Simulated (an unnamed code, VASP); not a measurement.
## One calculation of BiSe, two programs

The input INCAR:

```
PREC = Accurate
ENCUT = 520
EDIFF = 1E-7
ISMEAR = 1
SIGMA = 0.5
LREAL = F
LASPH = T
NELM = 100
ALGO = Fast
ISIF = 2
LWAVE = F
LCHARG = T
GGA = PE
LELF = T
LVHAR = T
NBANDS = 18
```

KPOINTS

```
regular mesh
0
Gamma
  7 7 7
```

File POSCAR:

```
BiSe
1.0
    0.0000000000      2.9950000000      2.9950000000
    2.9950000000      0.0000000000      2.9950000000
    2.9950000000      2.9950000000      0.0000000000
Bi Se
1 1
Direct
    0.0000000000      0.0000000000      0.0000000000
    0.5000000000      0.5000000000      0.5000000000
```

Input for the unnamed code:

```yaml
crystal:
  lattice:
    - [0.0, 2.995, 2.995]
    - [2.995, 0.0, 2.995]
    - [2.995, 2.995, 0.0]
  atoms:
    - { symbol: Bi, position: [0.0, 0.0, 0.0] }
    - { symbol: Se, position: [0.5, 0.5, 0.5] }
kpoints:
  mp_grid:
    grid: [7, 7, 7]
hamiltonian:
  xc: pbe
  pseudopotentials:
    kind: paw
scf:
  occupations:
    method: methfessel_paxton
    width: 0.5
output:
  forces: true
  stress: true
```

Measurements of this composition are mostly on another form, of space group No. 164.

Alike in both runs: task single point; functional PBE; k mesh 7 × 7 × 7; occupations methfessel-paxton of order 1, width 0.5 eV; no spin polarisation.

|  | VASP | unnamed code |
| --- | --- | --- |
| version | VASP 6.6.1 | unnamed code |
| potentials or method | VASP PAW PBE potentials, release 64 (Bi_d, Se) | plane waves, PAW |
| plane-wave cutoff (eV) | 520 | 420 |
| valence electrons in the cell | 21 | 31 |

```tsv
	VASP	unnamed code	unnamed code less VASP
pressure (GPa)	5.9	5.9	0.00
```

With one functional, cell and mesh, what is left measures potentials, basis and numerics. The two sets of potentials don't hold the same shells in valence.
